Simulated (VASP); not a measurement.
# CsH (P1) in VASP: reference runs

How does CsH come out in PBE? The cell is run as given.

All numbers are computed with VASP 6.6.1; they aren't measurements. Logs are shortened: lines on timing, memory, paths and dates and some standing lists are left out, and cuts for length are marked.

### 1 The undisturbed crystal

The typed cell holds 2 atoms: a = 3.818 Å, b = 3.818 Å, c = 3.818 Å, α = 90.00°, β = 90.00°, γ = 90.00°.

The cell comes from a database or a generator and needn't be the stable form of this composition.

### 2 Single point, PBE (all Cs atoms moved 0.8 Å in one direction)

INCAR reads:

```
SYSTEM = CsH
ALGO     = Normal         ! electronic algorithm
EDIFF    = 1E-7           ! SCF threshold, eV
ENCUT    = 520            ! plane-wave cutoff, eV
GGA      = PE             ! functional
ISIF     = 2              ! what is computed and relaxed
ISMEAR   = -1             ! smearing method
LASPH    = .TRUE.         ! aspherical terms in the spheres
LCHARG   = .FALSE.        ! write CHGCAR
LREAL    = .FALSE.        ! projectors in reciprocal space
LWAVE    = .FALSE.        ! write WAVECAR
NBANDS   = 12             ! bands
NELM     = 100            ! most SCF steps
PREC     = Accurate       ! precision mode
SIGMA    = 0.05           ! smearing width, eV
```

KPOINTS reads:

```
k-points
0
G
  7 7 7
  0 0 0
```

POSCAR reads:

```
CsH
1.0
    3.8184085400      0.0000000000      0.0000000000
    0.0000000000      3.8184085400      0.0000000000
    0.0000000000      0.0000000000      3.8184085400
Cs H
1 1
Direct
    0.9221348400      0.0433692500      0.9449556700
    0.5778651600      0.4566307500      0.5550443300
```

Potentials or basis: VASP PAW PBE potentials, release 64 (Cs_sv, H).

Started as:

```bash
$ cat potpaw_PBE.64/Cs_sv/POTCAR potpaw_PBE.64/H/POTCAR > POTCAR
$ mpirun -np 1 vasp_std > vasp.out
```

OUTCAR:

```text
SYSTEM = CsH
   EDIFF = 1E-7
   ENCUT = 520
   GGA = PE
   ISIF = 2
   ISMEAR = -1
   LASPH = .TRUE.
   LREAL = .FALSE.
   NELM = 100
   PREC = Accurate

 ion  position               nearest neighbor table
   1  0.922  0.043  0.945-
   2  0.578  0.457  0.555-

  LATTYP: Found a simple cubic cell.
 ALAT       =     3.8184085400

  Lattice vectors:

 A1 = (   3.8184085400,   0.0000000000,   0.0000000000)
 A2 = (   0.0000000000,   3.8184085400,   0.0000000000)
 A3 = (   0.0000000000,   0.0000000000,   3.8184085400)

Analysis of symmetry for initial positions (statically):
=====================================================================
 Subroutine PRICEL returns:
 Original cell was already a primitive cell.

 Routine SETGRP: Setting up the symmetry group for a
 simple cubic supercell.

 Subroutine GETGRP returns: Found  1 space group operations
 (whereof  1 operations were pure point group operations)
 out of a pool of 48 trial point group operations.

The static configuration has the point symmetry C_1 .

Analysis of symmetry for dynamics (positions and initial velocities):
=====================================================================
 Subroutine PRICEL returns:
 Original cell was already a primitive cell.

 Routine SETGRP: Setting up the symmetry group for a
 simple cubic supercell.

 Subroutine GETGRP returns: Found  1 space group operations
 (whereof  1 operations were pure point group operations)
 out of a pool of 48 trial point group operations.

The dynamic configuration has the point symmetry C_1 .

 Subroutine INISYM returns: Found  1 space group operations
 (whereof  1 operations are pure point group operations),
 and found     1 'primitive' translations

----------------------------------------------------------------------------------------

                                     Primitive cell

  volume of cell :      55.6733

  direct lattice vectors                    reciprocal lattice vectors
     3.818408540  0.000000000  0.000000000     0.261889211  0.000000000  0.000000000
     0.000000000  3.818408540  0.000000000     0.000000000  0.261889211  0.000000000
     0.000000000  0.000000000  3.818408540     0.000000000  0.000000000  0.261889211

  length of vectors
     3.818408540  3.818408540  3.818408540     0.261889211  0.261889211  0.261889211

  position of ions in fractional coordinates (direct lattice)
     0.922134840  0.043369250  0.944955670
     0.577865160  0.456630750  0.555044330

  ion indices of the primitive-cell ions
   primitive index   ion index
                 1           1
                 2           2

----------------------------------------------------------------------------------------

 KPOINTS: k-points

Automatic generation of k-mesh.
 Grid dimensions read from file:
 generate k-points for:    7    7    7

 Generating k-lattice:

  Cartesian coordinates                     Fractional coordinates (reciprocal lattice)
     0.037412744  0.000000000  0.000000000     0.142857143  0.000000000  0.000000000
     0.000000000  0.037412744  0.000000000     0.000000000  0.142857143  0.000000000
     0.000000000  0.000000000  0.037412744     0.000000000  0.000000000  0.142857143

  Length of vectors
     0.037412744  0.037412744  0.037412744

  Shift w.r.t. Gamma in fractional coordinates (k-lattice)
     0.000000000  0.000000000  0.000000000

 Subroutine IBZKPT returns following result:
 ===========================================

 Found    172 irreducible k-points:

 Following reciprocal coordinates:
            Coordinates               Weight
  0.000000  0.000000  0.000000      1.000000
  0.142857  0.000000  0.000000      2.000000
  0.000000  0.142857  0.000000      2.000000
  0.000000  0.000000  0.142857      2.000000
  0.285714  0.000000  0.000000      2.000000
  0.000000  0.285714  0.000000      2.000000
[... 16 lines left out ...]
  0.000000 -0.285714  0.142857      2.000000
 -0.142857  0.000000  0.285714      2.000000
 [... further k-points ...]
   k-points           NKPTS =    172   k-points in BZ     NKDIM =    172   number of bands    NBANDS=     12
   number of dos      NEDOS =    301   number of ions     NIONS =      2
   total plane-waves  NPLWV =  21952
   dimension x,y,z NGX =    28 NGY =   28 NGZ =   28
   dimension x,y,z NGXF=    56 NGYF=   56 NGZF=   56
   ions per type =               1   1
   NGX,Y,Z   is equivalent  to a cutoff of  12.19, 12.19, 12.19 a.u.
   NGXF,Y,Z  is equivalent  to a cutoff of  24.38, 24.38, 24.38 a.u.
 SYSTEM =  CsH
   PREC   = accura    normal or accurate (medium, high low for compatibility)
   ISTART =      0    job   : 0-new  1-cont  2-samecut
   ICHARG =      2    charge: 1-file 2-atom 10-const
   ISPIN  =      1    spin polarized calculation?
   LNONCOLLINEAR =      F non collinear calculations
   LSORBIT =      F    spin-orbit coupling
   LASPH  =      T    aspherical Exc in radial PAW
   ENCUT  =  520.0 eV  38.22 Ry    6.18 a.u.   7.10  7.10  7.10*2*pi/ulx,y,z
   NELM   =    100;   NELMIN=  2; NELMDL= -5     # of ELM steps
   EDIFF  = 0.1E-06   stopping-criterion for ELM
   LREAL  =      F    real-space projection
   EDIFFG = 0.1E-05   stopping-criterion for IOM
   NSW    =      0    number of steps for IOM
   IBRION =     -1    ionic relax: 0-MD 1-quasi-New 2-CG
   NFREE  =      0    steps in history (QN), initial steepest desc. (CG)
   ISIF   =      2    stress and relaxation
   ISYM   =      2    0-nonsym 1-usesym 2-fastsym
   POTIM  = 0.5000    time-step for ionic-motion
   TEBEG  =    0.0;   TEEND  =   0.0 temperature during run
   PSTRESS=    0.0 pullay stress
   NELECT =      10.0000    total number of electrons
   NUPDOWN=      -1.0000    fix difference up-down
   EMIN   =  10.00;   EMAX   =-10.00  energy-range for DOS
   EFERMI =   0.00;   METHOD = LEGACY
   ISMEAR =    -1;   SIGMA  =   0.05  broadening in eV -4-tet -1-fermi 0-gaus
   EFERMI_NEDOS =   21; number of points for ismear=-14 and -15
   IALGO  =     38    algorithm
   IMIX   =      4    mixing-type and parameters
     AMIX     =   0.40;   BMIX     =  1.00
     AMIX_MAG =   1.60;   BMIX_MAG =  1.00
  volume/ion in A,a.u.               =      27.84       187.85
  Fermi-wavevector in a.u.,A,eV,Ry     =   0.923689  1.745519 11.608509  0.853201
  Thomas-Fermi vector in A             =   2.049353
   LORBIT       =      0    0 simple, 1 ext, 2 COOP (PROOUT), +10 PAW based schemes
   GGA     = PE    functional components
   LHFCALC =     F    Hartree Fock is set to
   AEXX    =    0.0000 exact exchange contribution
   IVDW    =     0    specifies the selected vdW correction
   LEPSILON=     F    determine dielectric tensor
   LRPA    =     F    only Hartree local field effects (RPA)
 non-spin polarized calculation
  energy-cutoff  :      520.00
  volume of cell :       55.67
 maximum number of plane-waves:      1511
   NGX = 15   NGY = 15   NGZ = 15

 number of electron      10.0000000 magnetization

 Free energy of the ion-electron system (eV)
  ---------------------------------------------------
  ext. energy  EPLUGINS =         0.00000000
  ---------------------------------------------------
  free energy    TOTEN  =        -4.24181363 eV

  energy without entropy =       -4.24181363  energy(sigma->0) =       -4.24181363

 E-fermi :   1.4875     XC(G=0):  -7.8540

 val. band max:        0.4284044821   @ k =   0.0000   0.4286   0.0000
 cond. band min:       3.4932883881   @ k =  -0.4286  -0.4286   0.4286
 fundamental gap:      3.0648839060
 Fermi energy:         1.4875032023

 k-point     1 :       0.0000    0.0000    0.0000
  band No.  band energies     occupation
      1     -21.0056      2.00000
      2      -7.1587      2.00000
      3      -7.1102      2.00000
      4      -7.0856      2.00000
      5      -1.1104      2.00000
      6       3.9842      0.00000
      7       4.0667      0.00000
      8       6.9802      0.00000
      9      10.1133      0.00000
     10      10.1610      0.00000
     11      10.1921      0.00000
     12      11.4237      0.00000

 k-point     2 :       0.1429    0.0000    0.0000
  band No.  band energies     occupation
      1     -20.9766      2.00000
      2      -7.4906      2.00000
      3      -7.0871      2.00000
      4      -7.0575      2.00000
      5      -0.8356      2.00000
      6       4.1896      0.00000
      7       4.4091      0.00000
      8       6.6920      0.00000
      9       8.9775      0.00000
     10       9.2603      0.00000
     11      10.2030      0.00000
     12      11.7231      0.00000

 k-point     3 :       0.0000    0.1429    0.0000
  band No.  band energies     occupation
      1     -20.9766      2.00000
      2      -7.4521      2.00000
      3      -7.1157      2.00000
      4      -7.0765      2.00000
      5      -0.7926      2.00000
      6       4.1181      0.00000
      7       4.3740      0.00000
      8       6.6893      0.00000
      9       9.0283      0.00000
     10       9.5325      0.00000
     11      10.1572      0.00000
     12      11.3284      0.00000
[... 286 lines left out ...]
 k-point    23 :       0.0000   -0.2857    0.1429
  band No.  band energies     occupation
      1     -20.8819      2.00000
      2      -8.0786      2.00000
      3      -7.3244      2.00000
      4      -7.0140      2.00000
      5      -0.0120      2.00000
      6       4.1789      0.00000
      7       5.0736      0.00000
      8       6.4976      0.00000
      9       7.5591      0.00000
     10       9.2158      0.00000
     11       9.6105      0.00000
     12      11.4138      0.00000

 k-point    24 :      -0.1429    0.0000    0.2857
  band No.  band energies     occupation
      1     -20.8820      2.00000
      2      -8.0824      2.00000
      3      -7.3571      2.00000
      4      -6.9663      2.00000
      5      -0.1054      2.00000
      6       4.4888      0.00000
      7       4.9583      0.00000
      8       6.7318      0.00000
      9       7.5637      0.00000
     10       8.6553      0.00000
     11       9.4635      0.00000
     12      11.4468      0.00000

 [... further k-points ...]

------------------------ aborting loop because EDIFF is reached ----------------------------------------

  FORCE on cell =-STRESS in cart. coord.  units (eV):
  Direction    XX          YY          ZZ          XY          YZ          ZX
  --------------------------------------------------------------------------------------
  -------------------------------------------------------------------------------------
  Total        0.7647870      0.8687411      0.8181644     -0.5411120     -0.5068333      0.6055639
  in kB       22.0091826     25.0007916     23.5452869    -15.5722213    -14.5857434     17.4270309
  external PRESSURE =      23.5184204 kB  Pullay stress =       0.0000000 kB

 VOLUME and BASIS-vectors are now :
 -----------------------------------------------------------------------------
  energy-cutoff  :      520.00
  volume of cell :       55.67
      direct lattice vectors                 reciprocal lattice vectors
     3.818408540  0.000000000  0.000000000     0.261889211  0.000000000  0.000000000
     0.000000000  3.818408540  0.000000000     0.000000000  0.261889211  0.000000000
     0.000000000  0.000000000  3.818408540     0.000000000  0.000000000  0.261889211

 POSITION                                       TOTAL-FORCE (eV/Angst)
 -----------------------------------------------------------------------------------
      3.52109      0.16560      3.60823         0.470435     -0.389471      0.434045
      2.20653      1.74360      2.11939        -0.470435      0.389471     -0.434045
 -----------------------------------------------------------------------------------
    total drift:                                0.000184     -0.000124      0.000155

  FREE ENERGIE OF THE ION-ELECTRON SYSTEM (eV)
  ---------------------------------------------------
  free  energy   TOTEN  =        -4.2418136282 eV

  energy  without entropy=       -4.2418136282  energy(sigma->0) =       -4.24181363
```

Wall time 30 s (1 thread of Intel Xeon 6975P-C (Granite Rapids), shared host); peak memory 0.23 GiB.

Results:

```yaml
Free_energy: -4.2418 eV
Pressure: 2.4 GPa
Largest_force: 0.749 eV/Å
Band_gap_on_the_k_mesh: 3.06 eV, indirect (least direct gap 3.21 eV)
```

Forces in eV/Å, atoms in the order of the input:
```
Cs   0.470 -0.389  0.434
H   -0.470  0.389 -0.434
```

Caveat: spin-orbit coupling is left out, which moves the levels of the heavy elements; an odd mesh through Γ misses points on the zone boundary, where band edges often lie.
